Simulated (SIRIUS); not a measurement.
# ZrN (Fm-3m) in SIRIUS: convergence with lmax of the augmentation

Aim: find how far lmax of the augmentation must go before the results for ZrN settle, at PBEsol. This setting moves, with any that are tied to it; all else stays.

Program: SIRIUS 7.12.0. These are calculated values, not measurements. Logs are shortened: lines on timing, memory, paths and dates and some standing lists are left out, and cuts for length are marked. The log counts tension as positive stress, the text compression.

## Step 1: Starting point

Symmetry: Fm-3m, No. 225, cubic system. Conventional cell: a = 4.600 Å, b = 4.600 Å, c = 4.600 Å, α = 90.00°, β = 90.00°, γ = 90.00°. Around Zr (site symmetry m-3m) lie 6 N at 2.30 Å. N (site symmetry m-3m) has 6 Zr at 2.30 Å as nearest neighbours.

## Step 2: With lmax of the augmentation 4

The input, sirius.json:

```json
{
  "control": {
    "processing_unit": "cpu",
    "std_evp_solver_name": "lapack",
    "gen_evp_solver_name": "lapack",
    "verbosity": 2,
    "print_forces": true,
    "ortho_rf": true,
    "use_second_variation": true,
    "rmt_max": 3.0,
    "num_bands_to_print": 18,
    "save_wf": true
  },
  "parameters": {
    "electronic_structure_method": "full_potential_lapwlo",
    "xc_functionals": ["XC_GGA_X_PBE_SOL", "XC_GGA_C_PBE_SOL"],
    "core_relativity": "dirac",
    "valence_relativity": "iora",
    "num_fv_states": 18,
    "smearing": "fermi_dirac",
    "smearing_width": 0.0018374661,
    "pw_cutoff": 23,
    "gk_cutoff": 4.38,
    "lmax_apw": 4,
    "lmax_rho": 8,
    "lmax_pot": 8,
    "num_mag_dims": 0,
    "auto_rmt": 0,
    "ngridk": [10, 10, 10],
    "shiftk": [0, 0, 0],
    "num_dft_iter": 80,
    "energy_tol": 1e-07,
    "density_tol": 1e-05,
    "use_symmetry": true
  },
  "settings": {"tol_ne": 1e-10},
  "iterative_solver": {"type": "exact"},
  "mixer": {"type": "anderson", "beta": 0.5, "max_history": 8},
  "unit_cell": {
    "lattice_vectors": [[0.0, 4.3463700866, 4.3463700866], [4.3463700866, 0.0, 4.3463700866], [4.3463700866, 4.3463700866, 0.0]],
    "atom_types": ["N", "Zr"],
    "atom_files": {"N": "N.json", "Zr": "Zr.json"},
    "atoms": {"N": [[0.0, 0.0, 0.0]], "Zr": [[0.5, 0.5, 0.5]]}
  }
}
```

The input, N.json:

```json
{
  "name": "nitrogen",
  "symbol": "N",
  "number": 7,
  "mass": 14.0067,
  "rmin": 1e-06,
  "rmt": 1.6,
  "nrmt": 800,
  "rinf": 13.03,
  "core": "1s",
  "valence": [
    {"basis": [{"enu": 0.24, "dme": 0, "n": 0, "auto": 0}, {"enu": 0.24, "dme": 1, "n": 0, "auto": 0}]},
    {"l": 0, "n": 1, "basis": [{"enu": 0.1848, "dme": 0, "n": 0, "auto": 0}]},
    {"l": 1, "n": 2, "basis": [{"enu": 0.34, "dme": 0, "n": 0, "auto": 0}]},
    {"l": 2, "n": 3, "basis": [{"enu": 0.34, "dme": 0, "n": 0, "auto": 0}]},
    {"l": 3, "n": 4, "basis": [{"enu": 0.34, "dme": 0, "n": 0, "auto": 0}]}
  ],
  "lo": [
    {
      "l": 0,
      "basis": [{"enu": 0.1848, "dme": 0, "n": 0, "auto": 0}, {"enu": 0.1848, "dme": 1, "n": 0, "auto": 0}]
    },
    {
      "l": 0,
      "basis": [{"enu": 0.1848, "dme": 1, "n": 0, "auto": 0}, {"enu": 0.1848, "dme": 2, "n": 0, "auto": 0}]
    },
    {
      "l": 0,
      "basis": [{"enu": 0.1848, "dme": 0, "n": 0, "auto": 0}, {"enu": 4.8722, "dme": 0, "n": 0, "auto": 0}]
    },
    {"l": 1, "basis": [{"enu": 0.34, "dme": 0, "n": 0, "auto": 0}, {"enu": 0.34, "dme": 1, "n": 0, "auto": 0}]},
    {"l": 1, "basis": [{"enu": 0.34, "dme": 1, "n": 0, "auto": 0}, {"enu": 0.34, "dme": 2, "n": 0, "auto": 0}]},
    {"l": 1, "basis": [{"enu": 0.34, "dme": 0, "n": 0, "auto": 0}, {"enu": 5.7306, "dme": 0, "n": 0, "auto": 0}]},
    {"l": 2, "basis": [{"enu": 0.34, "dme": 0, "n": 0, "auto": 0}, {"enu": 0.34, "dme": 1, "n": 0, "auto": 0}]},
    {"l": 2, "basis": [{"enu": 0.34, "dme": 1, "n": 0, "auto": 0}, {"enu": 0.34, "dme": 2, "n": 0, "auto": 0}]},
    {"l": 2, "basis": [{"enu": 0.34, "dme": 0, "n": 0, "auto": 0}, {"enu": 6.4337, "dme": 0, "n": 0, "auto": 0}]},
    {"l": 3, "basis": [{"enu": 0.34, "dme": 0, "n": 0, "auto": 0}, {"enu": 0.34, "dme": 1, "n": 0, "auto": 0}]}
  ],
  "free_atom": [... radial grid and density of the free atom, the start of the SCF ...]
}
```

The input, Zr.json:

```json
{
  "name": "zirconium",
  "symbol": "Zr",
  "number": 40,
  "mass": 91.224,
  "rmin": 1e-06,
  "rmt": 2.54,
  "nrmt": 800,
  "rinf": 17.42,
  "core": "1s2s2p3s3p3d",
  "valence": [
    {"basis": [{"enu": 0.24, "dme": 0, "n": 0, "auto": 0}, {"enu": 0.24, "dme": 1, "n": 0, "auto": 0}]},
    {"l": 0, "n": 1, "basis": [{"enu": 0.34, "dme": 0, "n": 0, "auto": 0}]},
    {"l": 1, "n": 2, "basis": [{"enu": 0.34, "dme": 0, "n": 0, "auto": 0}]},
    {"l": 2, "n": 3, "basis": [{"enu": 0.34, "dme": 0, "n": 0, "auto": 0}]},
    {"l": 3, "n": 4, "basis": [{"enu": 0.34, "dme": 0, "n": 0, "auto": 0}]}
  ],
  "lo": [
    {"l": 0, "basis": [{"enu": 0.34, "dme": 0, "n": 0, "auto": 0}, {"enu": 0.34, "dme": 1, "n": 0, "auto": 0}]},
    {
      "l": 0,
      "basis": [{"enu": -1.5212, "dme": 0, "n": 4, "auto": 1}, {"enu": -1.5212, "dme": 1, "n": 4, "auto": 1}]
    },
    {
      "l": 0,
      "basis": [{"enu": -1.5212, "dme": 1, "n": 4, "auto": 1}, {"enu": 0.34, "dme": 0, "n": 0, "auto": 0}]
    },
    {"l": 0, "basis": [{"enu": 0.34, "dme": 0, "n": 0, "auto": 0}, {"enu": 2.82, "dme": 0, "n": 0, "auto": 0}]},
    {"l": 1, "basis": [{"enu": 0.34, "dme": 0, "n": 0, "auto": 0}, {"enu": 0.34, "dme": 1, "n": 0, "auto": 0}]},
    {
      "l": 1,
      "basis": [{"enu": -0.7159, "dme": 0, "n": 4, "auto": 1}, {"enu": -0.7159, "dme": 1, "n": 4, "auto": 1}]
    },
    {
      "l": 1,
      "basis": [{"enu": -0.7159, "dme": 1, "n": 4, "auto": 1}, {"enu": 0.34, "dme": 0, "n": 0, "auto": 0}]
    },
    {"l": 1, "basis": [{"enu": 0.34, "dme": 0, "n": 0, "auto": 0}, {"enu": 3.192, "dme": 0, "n": 0, "auto": 0}]},
    {"l": 2, "basis": [{"enu": 0.34, "dme": 0, "n": 0, "auto": 0}, {"enu": 0.34, "dme": 1, "n": 0, "auto": 0}]},
    {"l": 2, "basis": [{"enu": 0.34, "dme": 1, "n": 0, "auto": 0}, {"enu": 0.34, "dme": 2, "n": 0, "auto": 0}]},
    {"l": 2, "basis": [{"enu": 0.34, "dme": 0, "n": 0, "auto": 0}, {"enu": 2.758, "dme": 0, "n": 0, "auto": 0}]},
    {"l": 3, "basis": [{"enu": 0.34, "dme": 0, "n": 0, "auto": 0}, {"enu": 0.34, "dme": 1, "n": 0, "auto": 0}]},
    {"l": 3, "basis": [{"enu": 0.34, "dme": 0, "n": 0, "auto": 0}, {"enu": 3.037, "dme": 0, "n": 0, "auto": 0}]}
  ],
  "free_atom": [... radial grid and density of the free atom, the start of the SCF ...]
}
```

The input, sirius_start.json:

```json
{
  "control": {
    "processing_unit": "cpu",
    "std_evp_solver_name": "lapack",
    "gen_evp_solver_name": "lapack",
    "verbosity": 1,
    "print_forces": false,
    "ortho_rf": true,
    "use_second_variation": true,
    "rmt_max": 3.0,
    "num_bands_to_print": 18,
    "save_wf": false
  },
  "parameters": {
    "electronic_structure_method": "full_potential_lapwlo",
    "xc_functionals": ["XC_LDA_X", "XC_LDA_C_PW"],
    "core_relativity": "dirac",
    "valence_relativity": "iora",
    "num_fv_states": 18,
    "smearing": "fermi_dirac",
    "smearing_width": 0.0055123983,
    "pw_cutoff": 23,
    "gk_cutoff": 3.5,
    "lmax_apw": 4,
    "lmax_rho": 8,
    "lmax_pot": 8,
    "num_mag_dims": 0,
    "auto_rmt": 0,
    "ngridk": [4, 4, 4],
    "shiftk": [0, 0, 0],
    "num_dft_iter": 30,
    "energy_tol": 0.01,
    "density_tol": 0.05,
    "use_symmetry": true
  },
  "settings": {"tol_ne": 1e-10},
  "iterative_solver": {"type": "exact"},
  "mixer": {"type": "anderson", "beta": 0.5, "max_history": 8},
  "unit_cell": {
    "lattice_vectors": [[0.0, 4.3463700866, 4.3463700866], [4.3463700866, 0.0, 4.3463700866], [4.3463700866, 4.3463700866, 0.0]],
    "atom_types": ["N", "Zr"],
    "atom_files": {"N": "N.json", "Zr": "Zr.json"},
    "atoms": {"N": [[0.0, 0.0, 0.0]], "Zr": [[0.5, 0.5, 0.5]]}
  }
}
```

Potentials or basis: all-electron FP-LAPW, apw+lo standard.

The run is started by

```
OMP_NUM_THREADS=1 sirius.scf --input=sirius_start.json --output=start.json
OMP_NUM_THREADS=1 sirius.scf --input=sirius.json --output=output.json --task=1
```

Run time: 47 s. Hardware: 1 thread of Arm Neoverse V1, shared host; peak memory 0.3 GiB.

Results:

```
Free energy                                       : -99374.4623 eV
Band gap on the k mesh                            : none (metal or under the smearing width)
All electrons inside the program's atomic spheres : Zr 37.98; N 5.97 (radii N 1.6, Zr 2.54 bohr)
```

## Step 3: With lmax of the augmentation 5

Changes to sirius.json since step 2:

```diff
@@ -23,3 +23,3 @@
     "gk_cutoff": 4.38,
-    "lmax_apw": 4,
+    "lmax_apw": 5,
     "lmax_rho": 8,
```

N.json is that of step 2.

Zr.json is that of step 2.

Changes to sirius_start.json since step 2:

```diff
@@ -23,3 +23,3 @@
     "gk_cutoff": 3.5,
-    "lmax_apw": 4,
+    "lmax_apw": 5,
     "lmax_rho": 8,
```

Potentials or basis: all-electron FP-LAPW, apw+lo standard.

The run is started by

```
OMP_NUM_THREADS=1 sirius.scf --input=sirius_start.json --output=start.json
OMP_NUM_THREADS=1 sirius.scf --input=sirius.json --output=output.json --task=1
```

Run time: 42 s. Hardware: 1 thread of Arm Neoverse V1, shared host; peak memory 0.32 GiB.

What came out:

```yaml
Free_energy: -99373.4568 eV
Band_gap_on_the_k_mesh: none (metal or under the smearing width)
All_electrons_inside_the_program's_atomic_spheres: Zr 37.99; N 5.95 (radii N 1.6, Zr 2.54 bohr)
```

## Step 4: With lmax of the augmentation 6

Changes to sirius.json since step 3:

```diff
@@ -23,3 +23,3 @@
     "gk_cutoff": 4.38,
-    "lmax_apw": 5,
+    "lmax_apw": 6,
     "lmax_rho": 8,
```

N.json is that of step 3.

Zr.json is that of step 3.

Changes to sirius_start.json since step 3:

```diff
@@ -23,3 +23,3 @@
     "gk_cutoff": 3.5,
-    "lmax_apw": 5,
+    "lmax_apw": 6,
     "lmax_rho": 8,
```

The run is started by

```
OMP_NUM_THREADS=1 sirius.scf --input=sirius_start.json --output=start.json
OMP_NUM_THREADS=1 sirius.scf --input=sirius.json --output=output.json --task=1
```

Run time: 45 s. Hardware: 1 thread of Arm Neoverse V1, shared host; peak memory 0.34 GiB.

Results:

```
Free energy                                       : -99373.1088 eV
Band gap on the k mesh                            : none (metal or under the smearing width)
All electrons inside the program's atomic spheres : Zr 38.00; N 5.94 (radii N 1.6, Zr 2.54 bohr)
```

## Step 5: With lmax of the augmentation 8

Changes to sirius.json since step 4:

```diff
@@ -23,3 +23,3 @@
     "gk_cutoff": 4.38,
-    "lmax_apw": 6,
+    "lmax_apw": 8,
     "lmax_rho": 8,
```

N.json is that of step 4.

Zr.json is that of step 4.

Changes to sirius_start.json since step 4:

```diff
@@ -23,3 +23,3 @@
     "gk_cutoff": 3.5,
-    "lmax_apw": 6,
+    "lmax_apw": 8,
     "lmax_rho": 8,
```

The run is started by

```
OMP_NUM_THREADS=1 sirius.scf --input=sirius_start.json --output=start.json
OMP_NUM_THREADS=1 sirius.scf --input=sirius.json --output=output.json --task=1
```

Wall time 54 s (1 thread of Arm Neoverse V1, shared host); peak memory 0.39 GiB.

What came out:

| Quantity | Value |
| --- | --- |
| Free energy | -99372.9357 eV |
| Band gap on the k mesh | none (metal or under the smearing width) |
| All electrons inside the program's atomic spheres | Zr 38.00; N 5.94 (radii N 1.6, Zr 2.54 bohr) |

## Step 6: With lmax of the augmentation 10

Changes to sirius.json since step 5:

```diff
@@ -23,3 +23,3 @@
     "gk_cutoff": 4.38,
-    "lmax_apw": 8,
+    "lmax_apw": 10,
     "lmax_rho": 8,
```

N.json is that of step 5.

Zr.json is that of step 5.

Changes to sirius_start.json since step 5:

```diff
@@ -23,3 +23,3 @@
     "gk_cutoff": 3.5,
-    "lmax_apw": 8,
+    "lmax_apw": 10,
     "lmax_rho": 8,
```

Potentials or basis: all-electron FP-LAPW, apw+lo standard.

The run is started by

```
OMP_NUM_THREADS=1 sirius.scf --input=sirius_start.json --output=start.json
OMP_NUM_THREADS=1 sirius.scf --input=sirius.json --output=output.json --task=1
```

It took 61 s on 1 thread of Arm Neoverse V1, shared host; peak memory 0.46 GiB.

Results:

| Quantity | Value |
| --- | --- |
| Free energy | -99372.9156 eV |
| Band gap on the k mesh | none (metal or under the smearing width) |
| All electrons inside the program's atomic spheres | Zr 38.00; N 5.94 (radii N 1.6, Zr 2.54 bohr) |

## Step 7: With lmax of the augmentation 12

Changes to sirius.json since step 6:

```diff
@@ -23,3 +23,3 @@
     "gk_cutoff": 4.38,
-    "lmax_apw": 10,
+    "lmax_apw": 12,
     "lmax_rho": 8,
```

N.json is that of step 6.

Zr.json is that of step 6.

Changes to sirius_start.json since step 6:

```diff
@@ -23,3 +23,3 @@
     "gk_cutoff": 3.5,
-    "lmax_apw": 10,
+    "lmax_apw": 12,
     "lmax_rho": 8,
```

The run is started by

```
OMP_NUM_THREADS=1 sirius.scf --input=sirius_start.json --output=start.json
OMP_NUM_THREADS=1 sirius.scf --input=sirius.json --output=output.json --task=1
```

It took 76 s on 1 thread of Arm Neoverse V1, shared host; peak memory 0.54 GiB.

The run converged. Its results:

```yaml
Free_energy: -99372.9113 eV
Band_gap_on_the_k_mesh: none (metal or under the smearing width)
All_electrons_inside_the_program's_atomic_spheres: Zr 38.00; N 5.94 (radii N 1.6, Zr 2.54 bohr)
```

(Part 1 of 2 ends here.)
